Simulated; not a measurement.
# ZrZnN2: the cost of one run

Program: an electronic-structure code. Level of theory: DFT PBEsol, scalar-relativistic, plane waves, PAW. These are calculated values, not measurements.

## Step 1: The system as given

It takes space group P3m1 (No. 156, trigonal). The conventional cell has a = 3.281 Å, b = 3.281 Å, c = 5.282 Å, α = 90.00°, β = 90.00°, γ = 120.00°. Zr (site symmetry 3m) has 6 N at 2.13 to 2.33 Å as nearest neighbours. Around Zn (site symmetry 3m) lie 4 N at 1.94 to 2.14 Å. Around N (site symmetry 3m) lie 3 Zn at 2.14 Å and 3 Zr at 2.33 Å. N (site symmetry 3m) is surrounded by 1 Zn at 1.94 Å and 3 Zr at 2.13 Å.

As a file:

```cif
data_structure
_symmetry_space_group_name_H-M 'P3m1'
_symmetry_Int_Tables_number 156
_cell_length_a 3.2813
_cell_length_b 3.2813
_cell_length_c 5.2823
_cell_angle_alpha 90.000
_cell_angle_beta 90.000
_cell_angle_gamma 120.000
_cell_volume 49.25
loop_
_atom_site_label
_atom_site_type_symbol
_atom_site_symmetry_multiplicity
_atom_site_Wyckoff_symbol
_atom_site_fract_x
_atom_site_fract_y
_atom_site_fract_z
_atom_site_occupancy
Zr1 Zr 1 a 0.00000 0.00000 0.00213 1
Zn1 Zn 1 c 0.66667 0.33333 0.45003 1
N1 N 1 b 0.33333 0.66667 0.26049 1
N2 N 1 c 0.66667 0.33333 0.81732 1
```

The structure comes from the Materials Project (structure only).

## Step 2: A change within the space group

What differs from the listed cell: strain xx, yy, zz, yz, xz, xy = +0.3, +0.3, -1.2, +0.0, +0.0, +0.0 %; atoms moved by 0.06 Å root mean square, at most 0.07 Å.

File input.yaml:

```yaml
crystal:
  lattice:
    - [3.2903115411, 0.0, 0.0]
    - [-1.6451557705, 2.8494933809, 0.0]
    - [0.0, 0.0, 5.2176183538]
  atoms:
    - { symbol: Zr, position: [0.0, 0.0, -0.008581362] }
    - { symbol: Zn, position: [0.66666667, 0.33333333, 0.4591399538] }
    - { symbol: "N", position: [0.33333333, 0.66666667, 0.2738778222] }
    - { symbol: "N", position: [0.66666667, 0.33333333, 0.8055335959] }
basis:
  ecutwfc: 420
kpoints:
  mp_grid: { grid: [9, 9, 6] }
hamiltonian:
  xc: pbesol
scf:
  occupations: { method: gaussian, width: 0.02 }
output:
  forces: true
  stress: true
  eigenvalues: true
```

What time and memory should one allow on 1 thread of an x86-64 CPU, shared host?

About 12 s, with a peak of 0.44 GiB.
